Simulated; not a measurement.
# Calculated electric field gradients for CaTi4Pd3O12

The cell is a refined structure from the COD, ions relaxed with PBE at fixed cell.

Space group Im-3 (No. 204); a = 7.4978 Å.

```
site  Wyckoff  site symmetry       x       y       z
  Ca       2a           m-3.  0.0000  0.0000  0.0000
  Ti       8c           .-3.  0.2500  0.2500  0.2500
  Pd       6b          mmm..  0.5000  0.0000  0.0000
   O      24g            m..  0.2944  0.1782  0.0000
```

One atom of each set is listed; the run and its k-mesh use a cell of 20 atoms with edges of 6.49, 6.49, 6.49 Å.

All values are calculated (DFT, PBE, plane waves and PAW, scalar-relativistic, 420 eV cutoff, Γ-centred 4×4×4 k-points, Fermi–Dirac smearing 0.02 eV), not measured.

Conventions: |V_zz| ≥ |V_yy| ≥ |V_xx|, η = (V_xx − V_yy)/V_zz, C_Q = eQV_zz/h.

⁴³Ca: I = 7/2, Q = -40.80 mb; Ti-49: I = 7/2, Q = 247.0 mb; Pd-105: I = 5/2, Q = 660.0 mb; ¹⁷O: I = 5/2, Q = -25.58 mb. Nuclear quadrupole moments: year-2017 set (Pyykkö).

| site | atoms | first shell | V_xx, V_yy, V_zz (10²¹ V/m²) | η | C_Q (MHz) |
| --- | --- | --- | --- | --- | --- |
| Ca | 1 | 12 O at 2.58 Å | 0.00, 0.00, 0.00 | – | 0 |
| Ti | 4 | 6 O at 1.98 Å | 1.19, 1.19, -2.38 | 0.00 | -14.2 |
| Pd | 3 | 4 O at 2.04 Å; also 8 O at 2.86–3.27 Å | 9.87, 11.31, -21.2 | 0.07 | -338 |
| O | 12 | 2 Ti at 1.98 Å, 1 Pd at 2.04 Å; also 1 Ca at 2.58 Å, 2 Pd at 2.86–3.27 Å | -0.97, -4.88, 5.84 | 0.67 | -3.61 |

An axis of threefold or higher order runs through Ti, so V_zz lies along it and η is zero. Ca sits on a cubic site, where every gradient vanishes. At O V_zz points along its one bond to Pd (within 1°).

At this cell the principal stresses reach 5 GPa in size with PBE, which can matter for small gradients. Without spin–orbit coupling (the program notes it for Pd) the gradients can shift by some per cent, and by up to a factor of two, as the program warns. With these PAW files V_zz is typically within 2 to 3 % of all-electron values, but misses above 10 % occur on Pd.

The relaxation (4 steps) took 65 s of wall time (65 s of CPU time) and 0.61 GiB at its peak, on 1 thread of Arm Neoverse V1 (aarch64; 8 cores open to the job, memory cap 2.5 GiB, no GPU), a shared host with a load of 0.6 a core.
